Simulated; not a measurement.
KRuN:

```
CELL_PARAMETERS angstrom
2.84110 -1.64553 0.00000
2.84110 1.64553 0.00000
-1.89152 0.00000 5.60289
ATOMIC_POSITIONS crystal
Ru 0.42294 0.42294 0.54549
K 0.92771 0.92771 0.05918
N 0.73135 0.73135 0.46833
```

The cell comes from a database or a generator and needn't be the stable form of this composition.

Program: an electronic-structure code. Alike in all runs: task projected density of states; potentials or basis built-in PAW; no spin polarisation; cell as given; k mesh 5 × 5 × 3; smearing fermi-dirac 0.05 eV; the mesh is coarse, so values aren't converged.

Order these runs on this cell by their band gap on the k mesh, lowest first.
A. level HSE06; cutoff (eV) 420
B. level PBE0; cutoff (eV) 420
C. level r2SCAN; cutoff (eV) 500

C (0.79 eV), A (1.14 eV), B (1.80 eV).

Caveats: all runs use coarse meshes; odd divisions of the mesh miss points on the zone boundary, where band edges often lie, so the gap on the mesh can be too wide; the density of states is complete only up to the lowest level of the last band computed.

A k mesh can miss the band edges.

Run times: 3 timed runs behind this (inputs of 3 atoms) took 13 to 32 s of wall time each, on 2 threads of Arm Neoverse V1. Launch command: `dft run input.yaml --threads 2 --pin off --max-ram 5632MiB --backend cpu --events-out ev --progress --plain --runs-dir out`. The hosts were shared with other jobs. The program was a development build.
